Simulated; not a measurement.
Input for the program (plane-wave DFT, PAW):

```yaml
crystal:
  lattice:
    - [0.0, 2.2109514974, 2.2109514974]
    - [2.2109514974, 0.0, 2.2109514974]
    - [2.2109514974, 2.2109514974, 0.0]
  atoms:
    - { symbol: Rh, position: [0.0, 0.0, 0.0] }
    - { symbol: H, position: [0.25, 0.25, 0.25] }
    - { symbol: H, position: [0.75, 0.75, 0.75] }
basis:
  ecutwfc: 420
kpoints:
  mp_grid: { grid: [16, 16, 16] }
hamiltonian:
  xc: pbe
scf:
  occupations: { method: gaussian, width: 0.1 }
output:
  forces: true
  stress: true
  eigenvalues: true
```

It can be run as
```bash
dft run input.yaml --threads 1 --pin off --backend cpu --events-out ev --progress --plain --runs-dir out  # memory cap (--max-ram) not shown
```

Method: DFT PBE, scalar-relativistic, plane waves, PAW.

Abridged output:

```
Pseudopotentials: kind: paw
Pseudopotential: Rh, paw, valence charge 17, recommended cutoff 420 eV (normal)
Pseudopotential: H, paw, valence charge 1, recommended cutoff 420 eV (normal)
Functional definition: PBE
Crystal: 3 atoms, lattice volume = 21.616 Å³
Basis set: ecut = 420 eV, 411 PW (Γ), exchange–correlation on 48×48×48 points (8 copies of the dense FFT grid, shifted against one another)
Bands: 14, of which v1, the nominal top of the filled ones, is band 10 counted from 1 (9 counted from 0)
Symmetry: 48 space group operations
Space group: Fm-3m (ITA 225), of the structure as read, at distance tolerance 2.8e-5 Å
k-points: 145 of 4096
Initial density: superposition of atomic densities (neutral atoms: chi_scale 0, normalization atom), corrected by the library's trained network
Initial wavefunctions: pseudopotential atomic-orbital guess
Functional: x = pbe(κ = 0.804, μ = 0.21951497), c = pbe(β = 0.06672455)
SCF iter   1: F=—  HF=-6434.533395 eV  |F-HF|=—  |Δ(HF+E_count)|=         —  Δρ=4.32e-3  dr2=2.67e-3  ethr=1.77e-3  ⟨swp⟩=5.1  Hψ=10034  notcnv=0
SCF iter   2: F=—  HF=-6434.534713 eV  |F-HF|=—  |Δ(HF+E_count)|=   1.32e-3  Δρ=2.80e-3  dr2=1.36e-3  ethr=1.41e-5  ⟨swp⟩=2.4  Hψ=3705  notcnv=0
SCF iter   3: F=—  HF=-6434.534920 eV  |F-HF|=—  |Δ(HF+E_count)|=   2.07e-4  Δρ=4.87e-4  dr2=4.90e-5  ethr=7.17e-6  ⟨swp⟩=2.1  Hψ=2429  notcnv=0
SCF iter   4: F=—  HF=-6434.534922 eV  |F-HF|=—  |Δ(HF+E_count)|=   2.49e-6  Δρ=1.38e-4  dr2=2.85e-6  ethr=2.58e-7  ⟨swp⟩=2.6  Hψ=3107  notcnv=0
SCF iter   5: F=-6434.534924 eV  HF=-6434.534924 eV  |F-HF|=1.72e-9  |Δ(HF+E_count)|=   1.28e-6  Δρ=9.77e-6  dr2=7.65e-9  ethr=1.50e-8  ⟨swp⟩=2.4  Hψ=3302  notcnv=0
SCF iter   6: F=-6434.534924 eV  HF=-6434.534924 eV  |F-HF|=4.81e-10  |Δ(HF+E_count)|=   2.35e-9  Δρ=2.01e-6  dr2=4.26e-10  ethr=4.03e-11  ⟨swp⟩=2.7  Hψ=6746  notcnv=0
SCF 1 converged in 6 iterations: F = -6434.534924 eV  dr2 = 4.26e-10
SCF converged after 6 iterations
Free energy (F): -6434.534924 eV
Harris-Foulkes:  -6434.534924 eV  (|F-HF|=4.81e-10)
Internal energy: -6434.531001 eV  (E = F + TS)
E sigma→0 (E₀):  -6434.532962 eV
Entropy (-TS):   -0.003923 eV (-1.308 meV/atom)
Fermi energy:    14.536555 eV
--- Per-component energies (eV) ---
  E_band       = -194.421028
  E_kinetic    = 601.325160
  E_local      = -2024.833082  (includes V_loc(G=0)·N_el)
  E_nonlocal   = 359.972036
  E_hartree    = 722.580496
  E_xc         = -239.394877
  E_vxc        = -301.245548  (∫ρ·V_xc dr)
  E_paw        = -3589.481153  (= ΣΔE_a)
  E_vpaw       = -274.800146  (= ΣTr[D̂ρ^β])
  E_aug_tail   = -0.001217  (compensation charges beyond the density's cutoff)
  E_ewald      = -2264.698362
  E_smearing   = -0.003923  (= −TS)
--- Forces (eV/Å), atoms counted from 1 ---
  atom   1  Rh     0.00000000     0.00000000     0.00000000
  atom   2  H      0.00000000     0.00000000     0.00000000
  atom   3  H      0.00000000     0.00000000     0.00000000
--- Stress (GPa, compression-positive) ---
       -7.686324       0.000000       0.000000
        0.000000      -7.686324       0.000000
        0.000000       0.000000      -7.686324
  P = ⅓ Tr σ = -7.6863 GPa (-76.863 kbar)
--- Band table (eV; the first three rows and the last of 145) ---
  k-point 0: bands = ["-63.5406", "-31.3981", "-31.3981", "-31.3981", "3.8818", "11.7700", "11.7700", "11.7700", "13.3815", "13.3815", "15.4901", "29.8173", "30.9116", "30.9116"]
  k-point 1: bands = ["-63.5400", "-31.4047", "-31.3990", "-31.3990", "3.9787", "11.4888", "11.8075", "11.8075", "13.3641", "13.3641", "15.8500", "28.7817", "30.9772", "30.9772"]
  k-point 2: bands = ["-63.5383", "-31.4232", "-31.4017", "-31.4017", "4.2614", "10.8801", "11.9061", "11.9061", "13.3282", "13.3282", "16.6731", "27.3420", "30.3411", "31.1186"]
  k-point 144: bands = ["-63.5193", "-31.5116", "-31.5116", "-31.4604", "8.2437", "8.2437", "10.9944", "13.1955", "14.1660", "16.9042", "16.9042", "19.6533", "22.0250", "29.2503"]
```

The calculation finished and met its thresholds.

The PBE single point behind this (3 atoms in its input) needed 2.5 s (wall time) on one thread (processor not recorded). The program was a development build.
